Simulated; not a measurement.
# InAs: a relaxation

Aim: a sound relaxation of InAs. The structure is shown as the input types it.

The COD entry's cell or inner coordinates are ideal or old and differ from later refinements, so a difference from it is no clean test against experiment.

Computed with an electronic-structure code (DFT, r2SCAN, PAW with the program's default frozen-core files, scalar-relativistic; relaxation of cell and atoms, unless a step's input says otherwise).

**1. The system as given**

The structure is cubic, space group F-43m (No. 216). The conventional cell has a = 6.036 Å, b = 6.036 Å, c = 6.036 Å, α = 90.00°, β = 90.00°, γ = 90.00°. In (site symmetry -43m) is surrounded by 4 As at 2.61 Å. As (site symmetry -43m) is surrounded by 4 In at 2.61 Å.

Coordinates:

```
CELL_PARAMETERS angstrom
0.00000 3.01800 3.01800
3.01800 0.00000 3.01800
3.01800 3.01800 0.00000
ATOMIC_POSITIONS crystal
In 0.00000 0.00000 0.00000
As 0.75000 0.75000 0.75000
```

**2. Running it**

Input file input.yaml:

```yaml
crystal:
  lattice:
    - [0.0, 3.018, 3.018]
    - [3.018, 0.0, 3.018]
    - [3.018, 3.018, 0.0]
  atoms:
    - { symbol: In, position: [0.0, 0.0, 0.0] }
    - { symbol: As, position: [0.75, 0.75, 0.75] }
kpoints:
  mp_grid: { grid: [10, 10, 10] }
scf:
  occupations: { method: fermi_dirac, width: 0.1 }
  mixing: { algorithm: broyden, beta: 1.0, ndim: 1, preconditioner: none }
  max_iter: 100
hamiltonian:
  xc: r2scan
  pseudopotentials: { kind: paw }
relax:
  f_tol: 0.002
  max_steps: 80
  cell: {}
output:
  forces: true
  stress: true
```

Started as:

```
$ dft run input.yaml --threads 1 --pin off --max-ram 3072MiB --backend cpu --events-out ev --progress --plain --runs-dir out
```

What happens when this is run?

This run ends as converged. Convergence says nothing about whether the input makes sense.

The suspect setting: scf.mixing.algorithm is broyden; scf.mixing.beta is 1.0; scf.mixing.ndim is 1; scf.mixing.preconditioner is none. The risk: mixing too aggressive. Here it converged all the same; such a setting changes the road, not the converged state. Several mixing settings were changed at once, so this run can't tell how much each is to blame.

To check: delete scf.mixing.algorithm, scf.mixing.beta, scf.mixing.ndim and scf.mixing.preconditioner (the default then holds).

Run times: of two timed runs behind this (inputs of 2 atoms), the shorter took 46 s of wall time and the longer 55 s, on one thread of Arm Neoverse V1. For example: r2SCAN relaxation, 46 s. The hosts were shared with other jobs. The program was a development build.
